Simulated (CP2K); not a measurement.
The system is FeGe2.

```
Ge Fe
1.0
     4.85050    0.00000    0.00000
    -2.37266    4.23058    0.00000
    -1.23892   -2.11529    4.18545
Ge Fe
4 2
Direct
  0.84511 0.34511 0.19021
  0.65489 0.84511 0.50000
  0.34511 0.15489 0.50000
  0.15489 0.65489 0.80979
  0.25000 0.25000 0.00000
  0.75000 0.75000 0.00000
```

The cell is a database's computed one.

```yaml
Program: CP2K 2026.2
Task: single point
Functional: PBEsol
Potentials_or_basis: POTENTIAL_UZH Ge GTH-PBE-q4, Fe GTH-PBE-q16; TZVP-MOLOPT-PBE-GTH basis
Density_cutoff: 6803 eV
k_mesh: 7 × 7 × 7
Occupations: fermi-dirac, width 0.05 eV
Spin: collinear spin, ferromagnetic start
Starting_moments: "[0.0, 0.0, 0.0, 0.0, 3.0, 3.0] μB"
```

On this cell: pressure -0.2 GPa; largest force 0.133 eV/Å; net moment 2.62 μB per cell; site moments Ge -0.09; Fe +1.50 μB.

The same run follows on a disturbed copy (atoms moved at random, drawn with an rms of 0.05 Å):

```
Ge Fe
1.0
     4.85050    0.00000    0.00000
    -2.37266    4.23058    0.00000
    -1.23892   -2.11529    4.18545
Ge Fe
4 2
Direct
  0.84742 0.33891 0.18719
  0.65202 0.83481 0.50252
  0.35414 0.15990 0.49855
  0.14382 0.63929 0.81142
  0.23719 0.23076 0.99594
  0.73596 0.73585 0.98358
```

Q: What changes?

A: The energy moves by +10.0 meV/atom; pressure 0.2 GPa; largest force 0.756 eV/Å; net moment 2.59 μB per cell; site moments Ge -0.09; Fe +1.48 μB.

Forces on the atoms (eV/Å):
```
Ge  -0.292 -0.042 -0.055
Ge   0.089  0.156 -0.452
Ge  -0.251 -0.392 -0.147
Ge   0.197  0.199 -0.029
Fe   0.262  0.414 -0.018
Fe  -0.001 -0.338  0.676
```

Stress tensor (GPa, compression positive):
```
-0.12  0.24  0.12
 0.24  0.59  0.05
 0.12  0.05  0.20
```

Caveats: the potentials were made for another functional, which shifts forces and pressure; the basis of atomic orbitals isn't converged, which shifts pressures, moduli and gaps.

Cost: of two timed runs behind this (PBEsol single point; inputs of 6 atoms), the shorter took 5.7 min of wall time and the longer 9.8 min, on 3 MPI ranks of Arm Neoverse V1. Launch command: `OMP_NUM_THREADS=1 mpirun -n 3 cp2k.psmp -i fege2_scf.inp -o fege2_scf.out`. The hosts were shared with other jobs, which can slow a run.
